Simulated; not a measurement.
Runs of the program on GaSe. It takes space group R3m (No. 160, trigonal). The conventional cell has a = 3.774 Å, b = 3.774 Å, c = 26.114 Å, α = 90.00°, β = 90.00°, γ = 120.00°. Around Se (site symmetry 3m) lie 3 Ga at 2.47 Å. Around Se (site symmetry 3m) lie 3 Ga at 2.47 Å. Ga (site symmetry 3m) has 1 Ga at 2.44 Å and 3 Se at 2.47 Å as nearest neighbours. Ga (site symmetry 3m) has 1 Ga at 2.44 Å and 3 Se at 2.47 Å as nearest neighbours. Measurements of this composition are mostly on another form, of space group No. 187.

| share of exact exchange | gap on the mesh (eV) | pressure (GPa) | largest force (eV/Å) |
| --- | --- | --- | --- |
| 0.15 | 1.87 | 1.2 | 0.09 |
| 0.25 | (c) | 0.6 | 0.16 |
| 0.2 | (a) | 0.9 | 0.12 |
| 0.05 | 1.51 | 1.9 | 0.20 |
| 0.3 | 2.45 | 0.3 | 0.20 |
| 0.4 | 2.86 | -0.4 | (b) |
| 0.1 | (d) | 1.6 | 0.15 |
| 0.5 | 3.24 | -0.9 | 0.37 |

Alike in all rows: task single point; level HSE06 form with a typed share of exact exchange; potentials or basis built-in PAW; no spin polarisation; cell as given; k mesh 4 × 4 × 4; cutoff (eV) 420; smearing fermi-dirac 0.05 eV; the mesh is coarse, so values aren't converged.

Fill in the values left out.

(a) 2.06; (b) 0.29; (c) 2.25; (d) 1.68.

Caveats: all runs use coarse meshes; the PAW data sets come from PBE, with cores solved anew for the run's functional, which leaves a small shift of forces and pressure; the thresholds are loose for stress.

A k mesh can miss the band edges, and the runs leave out spin-orbit coupling on Ga, Se.

Timing: 8 timed runs behind this (inputs of 4 atoms) took 90 s to 2.5 min of wall time each (median 2 min), on 2 threads of Intel Xeon at 2.7 GHz. Launch command: `dft run input.yaml --threads 2 --pin off --max-ram 5632MiB --backend cpu --events-out ev --progress --plain --runs-dir out`. The hosts were shared, and the program was a development build.
